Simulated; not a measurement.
MgAu: the change of pressure with volume per atom

All results are calculated. Periodic Kohn-Sham DFT of a crystal at fixed atoms; pressure and stress are positive in compression; the energy is the free energy less that of spherical unpolarised free atoms; site moments are those in the method's own spheres, positive along +z.

Cell of the first row (space group Pm-3m, No. 221):
```
cell vectors (Å)
   3.2293     0.0000     0.0000
   0.0000     3.2293     0.0000
   0.0000     0.0000     3.2293
atoms (fractions of the cell vectors)
Mg  0.50000  0.50000  0.50000
Au  0.00000  0.00000  0.00000
```

Settings of every row: method frozen-core PAW; functional PBE; relativity scalar; k mesh 12x12x12; filling fermi-dirac; smearing width 0.08 eV; wave cutoff 420 eV; paw set soft_2.

Atom start moment: 0 on all atoms.

Limits: no spin-orbit coupling on heavy atoms; the cell comes from a prototype or a list of computed structures and needn't be the stable phase.

| row | volume per atom (Å³) | pressure (GPa) |
| --- | --- | --- |
| 1 | 16.838 | 6.832 |
| 2 | 17.189 | 4.606 |
| 3 | 17.54 | 2.619 |
| 4 | 17.891 | ? |
| 5 | 18.241 | -0.742 |

Question: what pressure should row 4 give?

Worked fit of pressure. Take u = (V_r/V)^(2/3) − 1 with V_r = 17.364 Å³ an atom, which is twice the finite (Eulerian) strain; such expansions in the strain, on which the Birch-Murnaghan equation of state is built, carry the rest volume and the bulk modulus. The shown rows have u = 0.02072, 0.00678, -0.0067, -0.03231. Least squares give pressure = 3.5876 + 147.727 × u + 425.17 × u² GPa; a straight line predicts inner rows, each left out in turn, worse (root mean square 0.19 against 0.0055 GPa). The rows lie off it by 0.001, -0.003, 0.002, 0.000. The pressure vanishes at u = -0.0263, or V = 18.07 Å³ an atom, and there the bulk modulus at fixed shape and fractions is B = −V dP/dV = (2/3)(1 + u) dP/du = 81.4 GPa. The withheld row has u = -0.01974, so the fit gives 3.5876 + 147.727 × (-0.01974) + 425.17 × (-0.01974)² = 0.837 GPa.

The calculation gave 0.844 GPa. The fit lies 0.007 GPa (0.092 % of the column's range) below it; its largest miss of a shown row is 0.003 GPa.

Cost: 5 timed runs behind this (inputs of 2 atoms) took 4.1 to 13 s of wall time each (median 5.1 s), on one thread of Arm Neoverse V1. Launch command: `dft run input.yaml --threads 1 --pin off --max-ram 2048MiB --backend cpu --events-out ev --progress --plain --runs-dir out`. The hosts were shared with other jobs. The program was a development build.
